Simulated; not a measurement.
# InGaP2 (R3m): reference runs

Reference runs on InGaP2: the cell as given and a disturbed copy.

Program: an electronic-structure code. These are calculated values, not measurements. Logs are shortened: lines on timing, memory, paths and dates and some standing lists are left out, and cuts for length are marked.

## 1. The structure

It takes space group R3m (No. 160, trigonal). The conventional cell has a = 4.055 Å, b = 4.055 Å, c = 19.903 Å, α = 90.00°, β = 90.00°, γ = 120.00°. In (site symmetry 3m) is surrounded by 4 P at 2.52 to 2.58 Å. Ga (site symmetry 3m) has 4 P at 2.38 to 2.45 Å as nearest neighbours. P (site symmetry 3m) is surrounded by 3 Ga at 2.45 Å and 1 In at 2.58 Å. P (site symmetry 3m) is surrounded by 1 Ga at 2.38 Å and 3 In at 2.52 Å.

The cell comes from a database or a generator and needn't be the stable form of this composition.

## 2. Single point, PBEsol

Contents of input.yaml:

```yaml
crystal:
  lattice:
    - [2.0273717651, 1.1705036343, 6.6343427726]
    - [-2.0273717651, 1.1705036343, 6.6343427726]
    - [0.0, -2.3410072687, 6.6343427726]
  atoms:
    - { symbol: In, position: [0.499753, 0.499753, 0.499753] }
    - { symbol: Ga, position: [0.999781, 0.999781, 0.999781] }
    - { symbol: P, position: [0.370042, 0.370042, 0.370042] }
    - { symbol: P, position: [0.880425, 0.880425, 0.880425] }
kpoints:
  mp_grid: { grid: [8, 8, 8] }
scf:
  occupations: { method: fermi_dirac, width: 0.05 }
hamiltonian:
  xc: pbesol
  pseudopotentials: { kind: all_electron, lapw: { basis_error: 0.001 } }
output:
  forces: true
  stress: true
  eigenvalues: true
  populations: true
```

Potentials or basis: all-electron LAPW, scalar-relativistic.

The run is started by

```bash
dft run input.yaml --threads 2 --pin off --max-ram 8192MiB --backend cpu --events-out ev --progress --plain --runs-dir out
```

Standard output:

```text
Warning: RAYON_NUM_THREADS=2 ignored (pool sized by the plan → 2); use --threads N
In: projections on atomic orbitals take those of the free atom 1s2 2s2 2p6 3s2 3p6 3d10 4s2 4p6 4d10 5s2 5p1, of charge +0.00 (hamiltonian.pseudopotentials.projection_atoms)
Ga: projections on atomic orbitals take those of the free atom 1s2 2s2 2p6 3s2 3p6 3d10 4s2 4p1, of charge +0.00 (hamiltonian.pseudopotentials.projection_atoms)
P: projections on atomic orbitals take those of the free atom 1s2 2s2 2p6 3s2 3p3, of charge +0.00 (hamiltonian.pseudopotentials.projection_atoms)
LAPW: plane waves up to 8.469 Å⁻¹, error target 1.0e-3 eV per atom; small_component_spin mean_spin; P in spheres of 1.066 Å, 13 of its electrons in bands, Dirac shells []; Ga in spheres of 1.309 Å, 21 of its electrons in bands, Dirac shells []; In in spheres of 1.368 Å, 21 of its electrons in bands, Dirac shells [] (how accurate: hamiltonian.pseudopotentials.lapw.basis_error, Limitations)
Engine: dft, aarch64-unknown-linux-gnu
Pseudopotentials: kind: all_electron
Pseudopotential: In, LAPW, valence charge 21, lapw/all_electron/scalar/gaussian/In, Koelling and Harmon's equation, gaussian nucleus
Pseudopotential: Ga, LAPW, valence charge 21, lapw/all_electron/scalar/gaussian/Ga, Koelling and Harmon's equation, gaussian nucleus
Pseudopotential: P, LAPW, valence charge 13, lapw/all_electron/scalar/gaussian/P, Koelling and Harmon's equation, gaussian nucleus
Functional definition: PBEsol
  exchange = pbesol_x
  correlation = pbesol_c
Crystal: 4 atoms, lattice volume = 94.462 Å³
Basis set: ecut = 273.24736175772915 eV, 1007 PW (Γ), FFT grids on a1−a3, a2−a3, a3, exchange–correlation at level 2
Bands: 41, of which v1, the nominal top of the filled ones, is band 34 counted from 1 (33 counted from 0)
Symmetry: 6 space group operations
Space group: R3m (ITA 160), of the structure as read, at distance tolerance 4.6e-5 Å
k-points: 65 of 512 (time reversal used)
Non-local potential: In, projectors of the file, none
Non-local potential: Ga, projectors of the file, none
Non-local potential: P, projectors of the file, none
Initial density: superposition of atomic densities (chi_scale 0.1, normalization cell, long waves kept (reshape's long-wave potential 0.03 eV rms))
Initial wavefunctions: plane waves of lowest kinetic energy (no species holds an atomic orbital)
Functional: x = pbesol(κ = 0.804, μ = 0.12345679012345678), c = pbesol(β = 0.046)
iter 1 solved again at ethr=2.84e-3 eV; its pass at ethr=1.00e-1 eV (dr2=1.93e0 eV) is discarded
SCF iter   1: F=—  HF=-231422.029357 eV  |F-HF|=—  |Δ(HF+E_count)|=         —  Δρ=3.50e-2  dr2=1.93e0  ethr=2.84e-3  ⟨swp⟩=2.0  Hψ=17733  notcnv=0
preconditioner: auto → Resta (q_TF=auto, 2.583 Å⁻¹)  ε∞=3.7  [insulator: Δε(μ)=0.953 eV  Ē_g=14.017 eV  σ=0.050 eV  W_gap=1.00  n_scr=28 (ndim 8)  ℏωp=22.9 eV  f_vac=0.044  D(μ)=0.00/eV (n_scr^D=0)  ε∞_Penn≈3.7]
SCF iter   2: F=—  HF=-231421.457990 eV  |F-HF|=—  |Δ(HF+E_count)|=   5.71e-1  Δρ=1.72e-2  dr2=3.74e-1  ethr=2.84e-3  ⟨swp⟩=2.6  Hψ=7808  notcnv=0
SCF iter   3: F=—  HF=-231421.379126 eV  |F-HF|=—  |Δ(HF+E_count)|=   7.89e-2  Δρ=7.47e-3  dr2=7.16e-2  ethr=5.50e-4  ⟨swp⟩=2.0  Hψ=7757  notcnv=0
SCF iter   4: F=—  HF=-231421.362216 eV  |F-HF|=—  |Δ(HF+E_count)|=         —  Δρ=2.90e-3  dr2=1.21e-2  ethr=1.05e-4  ⟨swp⟩=2.0  Hψ=7753  notcnv=0  defer=2
the basis was enlarged: its passes take 400.3 KiB over the memory plan, 2 of 2 planned eigensolver slots
SCF iter   5: F=—  HF=-231421.358259 eV  |F-HF|=—  |Δ(HF+E_count)|=   3.96e-3  Δρ=9.92e-4  dr2=1.63e-3  ethr=1.78e-5  ⟨swp⟩=2.0  Hψ=7313  notcnv=0
SCF iter   6: F=—  HF=-231421.358375 eV  |F-HF|=—  |Δ(HF+E_count)|=   1.15e-4  Δρ=5.50e-4  dr2=3.67e-4  ethr=2.39e-6  ⟨swp⟩=2.0  Hψ=7304  notcnv=0
iter 7 solved again at ethr=3.36e-8 eV; its pass at ethr=5.39e-7 eV (dr2=2.29e-5 eV) is discarded
SCF iter   7: F=—  HF=-231421.358756 eV  |F-HF|=—  |Δ(HF+E_count)|=   3.82e-4  Δρ=1.36e-4  dr2=2.28e-5  ethr=3.36e-8  ⟨swp⟩=2.0  Hψ=13185  notcnv=0
SCF iter   8: F=—  HF=-231421.358789 eV  |F-HF|=—  |Δ(HF+E_count)|=   3.27e-5  Δρ=3.21e-5  dr2=1.20e-6  ethr=3.36e-8  ⟨swp⟩=3.0  Hψ=7825  notcnv=0
SCF iter   9: F=—  HF=-231421.358791 eV  |F-HF|=—  |Δ(HF+E_count)|=   1.94e-6  Δρ=7.29e-6  dr2=8.46e-8  ethr=1.76e-9  ⟨swp⟩=3.0  Hψ=7817  notcnv=0
SCF iter  10: F=-231421.358791 eV  HF=-231421.358791 eV  |F-HF|=1.75e-10  |Δ(HF+E_count)|=   1.60e-8  Δρ=3.25e-6  dr2=1.28e-8  ethr=1.24e-10  ⟨swp⟩=3.0  Hψ=7680  notcnv=0
SCF 1 converged in 10 iterations: F = -231421.358791 eV  dr2 = 1.28e-8
SCF converged after 10 iterations
Free energy (F): -231421.358791 eV
Harris-Foulkes:  -231421.358791 eV  (|F-HF|=1.75e-10)
Internal energy: -231421.358751 eV  (E = F + TS)
E sigma→0 (E₀):  -231421.358771 eV
Entropy (-TS):   -0.000040 eV (-0.010 meV/atom)
Fermi energy:    8.560888 eV
--- Per-component energies (eV) ---
  E_band       = -3408.346601
  E_kinetic    = 240436.752891
  E_xc         = -7528.741964
  E_electrostatic = -464329.369678  (all electrons and nuclei)
  E_smearing   = -0.000040  (= −TS)
  E_closure    = 0.000000  (closes the sum)
  E_atoms      = -231402.509486  (free atoms, spherical and without spin; not in F)
  Σ components = -231421.358791   (vs F -231421.358791, Δ=0.00e0)
  Basis errors (estimates in eV, not in F): energy 4.4e-4 per atom: plane waves 4.0e-4 (2.4e-4 summed), levels above the bands 5.9e-51, relativity 1.5e-8, radial functions 4.0e-5, core shells 2.6e-7; eigenvalues (radial functions only) 1.1e-6; not estimated: angular momenta, meshes, grids; target (lapw.basis_error) 1.0e-3; muffin-tin radii P 1.066 Å, Ga 1.309 Å, In 1.368 Å
--- Forces (eV/Å), atoms counted from 1 ---
  atom   1  In     0.00000000     0.00000000    -0.03633200
  atom   2  Ga     0.00000000     0.00000000    -0.01262844
  atom   3  P      0.00000000    -0.00000000     0.05529736
  atom   4  P     -0.00000000     0.00000000    -0.00633386
  max |Σ_I F_I| component: 3.06e-6 eV/Å
--- Stress (GPa, compression-positive) ---
       -2.609968       0.000000       0.000000
       -0.000000      -2.609968      -0.000000
        0.000000      -0.000000      -2.606277
  P = ⅓ Tr σ = -2.6087 GPa (-26.087 kbar)
--- Band table (eV; the first three rows and the last of 65) ---
  k-point 0: bands = ["-159.3359", "-158.9527", "-134.8479", "-110.0804", "-110.0804", "-110.0749", "-109.6960", "-109.6862", "-109.6862", "-106.4944", "-85.7506", "-85.7506", "-85.7486", "-65.0230", "-65.0230", "-65.0197", "-6.4038", "-6.3455", "-6.3455", "-6.2872", "-6.2872", "-5.8929", "-5.8363", "-5.8363", "-5.6936", "-5.6936", "-3.5359", "-1.7247", "2.1565", "7.1166", "7.1166", "8.1026", "8.2850", "8.2850", "8.7659", "9.7945", "12.0352", "12.0352", "12.1036", "13.0116", "13.0116"]
  k-point 1: bands = ["-159.3359", "-158.9527", "-134.8479", "-110.0804", "-110.0804", "-110.0748", "-109.6960", "-109.6862", "-109.6862", "-106.4944", "-85.7506", "-85.7506", "-85.7486", "-65.0230", "-65.0230", "-65.0197", "-6.4023", "-6.3501", "-6.3417", "-6.2888", "-6.2866", "-5.8997", "-5.8370", "-5.8262", "-5.6994", "-5.6924", "-3.3699", "-1.6160", "2.2533", "6.0468", "6.9306", "6.9427", "7.9117", "7.9620", "9.8669", "10.6044", "11.8044", "12.4799", "12.5092", "12.8066", "13.4683"]
  k-point 2: bands = ["-159.3359", "-158.9527", "-134.8479", "-110.0804", "-110.0804", "-110.0748", "-109.6960", "-109.6862", "-109.6862", "-106.4944", "-85.7506", "-85.7506", "-85.7486", "-65.0231", "-65.0230", "-65.0196", "-6.4007", "-6.3596", "-6.3333", "-6.2927", "-6.2848", "-5.9311", "-5.8224", "-5.8043", "-5.7118", "-5.6866", "-2.8973", "-1.3431", "2.4062", "4.7608", "5.3080", "6.5591", "7.2126", "7.3509", "10.4317", "11.1668", "11.6733", "13.1467", "13.4833", "13.5912", "14.5217"]
  k-point 64: bands = ["-159.3359", "-158.9527", "-134.8479", "-110.0804", "-110.0804", "-110.0748", "-109.6960", "-109.6862", "-109.6862", "-106.4944", "-85.7506", "-85.7506", "-85.7486", "-65.0230", "-65.0230", "-65.0197", "-6.4017", "-6.3448", "-6.3448", "-6.2866", "-6.2866", "-5.8987", "-5.8374", "-5.8374", "-5.6940", "-5.6940", "-2.9879", "-2.6789", "4.3819", "4.7240", "7.3305", "7.3305", "7.9057", "7.9057", "9.3545", "10.5127", "12.5101", "12.5101", "12.9833", "13.2843", "13.2843"]
--- Löwdin populations: 4 sites ---
  site symbol       q [e]
     0     In     48.7614
     1     Ga     30.9025
     2      P     15.0844
     3      P     15.1704
  spilling = 0.000739 (of n_electrons = 110.000000)
```

Run time: 48 s. Hardware: 2 threads of Arm Neoverse V2, shared host; peak memory 0.65 GiB.

Results:

| Property | Result |
| --- | --- |
| Free energy | -231421.3588 eV |
| Pressure | -2.6 GPa |
| Largest force | 0.055 eV/Å |
| Band gap on the k mesh | 0.48 eV, direct |
| Loewdin charges | In +0.24; Ga +0.10; P -0.08, -0.17 e |

Forces in eV/Å, atoms in the order of the input:
```
In   0.000  0.000 -0.036
Ga   0.000  0.000 -0.013
P    0.000  0.000  0.055
P    0.000  0.000 -0.006
```

Levels at points of the mesh, in eV from the valence-band top:
```csv
k point,band 31,band 32,band 33,band 34,band 35,band 36,band 37,band 38
"(0.00, 0.00, 0.00)",-1.17,-0.18,0.00,0.00,0.48,1.51,3.75,3.75
"(0.00, 0.00, -0.50)",-3.03,-2.89,-2.12,-1.61,1.91,2.75,4.26,4.47
"(0.00, -0.50, -0.50)",-2.51,-2.49,-1.09,-1.01,1.15,1.61,1.92,4.58
"(-0.50, -0.50, -0.50)",-0.95,-0.95,-0.38,-0.38,1.07,2.23,4.23,4.23
```

Caveat: spin-orbit coupling is left out, which moves the levels of the heavy elements. A k mesh can miss the band edges.

## 3. Single point, PBEsol (atoms moved at random, drawn with an rms of 0.05 Å)

input.yaml: that of step 2 with these lines changed.

```diff
@@ -6,6 +6,6 @@
   atoms:
-    - { symbol: In, position: [0.499753, 0.499753, 0.499753] }
-    - { symbol: Ga, position: [0.999781, 0.999781, 0.999781] }
-    - { symbol: P, position: [0.370042, 0.370042, 0.370042] }
-    - { symbol: P, position: [0.880425, 0.880425, 0.880425] }
+    - { symbol: In, position: [0.496378, 0.506156, 0.494738] }
+    - { symbol: Ga, position: [1.011894, 1.012916, 0.969553] }
+    - { symbol: P, position: [0.386869, 0.368044, 0.367597] }
+    - { symbol: P, position: [0.879342, 0.888567, 0.87555] }
 kpoints:
```

Potentials or basis: all-electron LAPW, scalar-relativistic.

The run is started by

```bash
dft run input.yaml --threads 2 --pin off --max-ram 8192MiB --backend cpu --events-out ev --progress --plain --runs-dir out
```

Wall time 3.2 min (2 threads of Arm Neoverse V2, shared host); peak memory 1.7 GiB.

Results (log left out):

* Free energy: -231421.2834 eV
* Pressure: -2.2 GPa
* Largest force: 1.075 eV/Å
* Band gap on the k mesh: 0.44 eV, direct
* Loewdin charges: In +0.24; Ga +0.10; P -0.10, -0.17 e

Forces on the atoms (eV/Å):
```
In   0.011  0.017  0.537
Ga   0.177 -0.466  0.662
P   -0.208  0.446 -0.956
P    0.020  0.002 -0.243
```

Stress tensor (GPa, compression positive):
```
-3.34  0.07 -0.15
 0.07 -2.96  0.25
-0.15  0.25 -0.41
```

Levels at points of the mesh, in eV from the valence-band top:
```csv
k point,band 31,band 32,band 33,band 34,band 35,band 36,band 37,band 38
"(0.00, 0.00, 0.00)",-1.07,-0.46,-0.10,0.00,0.44,1.48,3.51,3.72
"(0.00, 0.00, -0.50)",-3.30,-3.13,-1.95,-1.76,2.13,2.62,4.16,4.27
"(0.00, -0.50, 0.00)",-3.33,-3.12,-2.10,-1.76,1.83,2.61,4.20,4.38
"(0.00, -0.50, -0.50)",-2.63,-2.53,-1.38,-0.97,1.03,1.42,1.86,4.19
"(-0.50, 0.00, 0.00)",-3.26,-3.20,-2.01,-1.76,1.94,2.64,4.15,4.38
"(-0.50, 0.00, -0.50)",-2.60,-2.58,-1.35,-1.03,0.94,1.45,1.85,4.20
"(-0.50, -0.50, 0.00)",-2.69,-2.49,-1.37,-0.96,1.14,1.36,1.92,4.21
"(-0.50, -0.50, -0.50)",-1.09,-0.70,-0.56,-0.54,1.23,2.12,4.01,4.45
```

Caveat: spin-orbit coupling is left out, which moves the levels of the heavy elements.
